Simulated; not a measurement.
## Forms of W₂C: one energy to predict

Level of theory: DFT PBE, scalar-relativistic, plane waves, PAW. Settings: cutoff 420 eV, Γ-centred meshes spaced at most about 0.3 Å⁻¹, and about 0.25 Å⁻¹ or finer for metals (2π included), Gaussian smearing. No spin polarisation.

All energies are static (0 K, no zero-point motion). Rows are sorted by volume; energies count from the lowest form computed. Coordination counts C atoms around W (those within 1.25 times the shortest such distance or 1.15 times the sum of covalent radii). The table shows 5 of 10 forms computed.

| row | form | source | atoms | coordination | V (Å³/atom) | gap on mesh (eV) | ΔE (meV/atom) |
| --- | --- | --- | --- | --- | --- | --- | --- |
| 1 | I4/mmm | invented | 3 | W 4 | 12.3 | 0 | 600 |
| 2 | anti-CaCl2 type, Pnnm | Materials Project | 6 | W 3 | 12.6 | 0 | 6 |
| 3 | Pbcn | Materials Project | 12 | W 3 | 12.6 | 0 | 0 |
| 4 | P-31m | Materials Project | 9 | W 3 | 12.6 | 0 | 16 |
| 5 | anti-cadmium iodide type, P-3m1 | Materials Project | 3 | W 3 | 12.7 | 0 | ? |

The cell of row 5:

```xyz
3
Lattice="3.0611 0.0000 0.0000 -1.5306 2.6510 0.0000 0.0000 0.0000 4.6782" Properties=species:S:1:pos:R:3 pbc="T T T"
W     0.0000    1.7673    3.4917
W     1.5306    0.8837    1.1865
C     0.0000    0.0000    0.0000
```

**Question.** How far above the lowest form does the open row lie?

**Answer.** 73 meV/atom, which puts it above row 4 and below row 1. Counting C atoms around W, row 5 and the lowest form (row 3) both have W 3.

Materials Project cells can be hypothetical, and an observed structure of this formula, if there is one, may be missing.

Spin–orbit coupling, which can matter for W, is left out. Cells relaxed within their symmetry can be saddle points. Some candidate types were left out of the draw beforehand, so a known form may be missing.
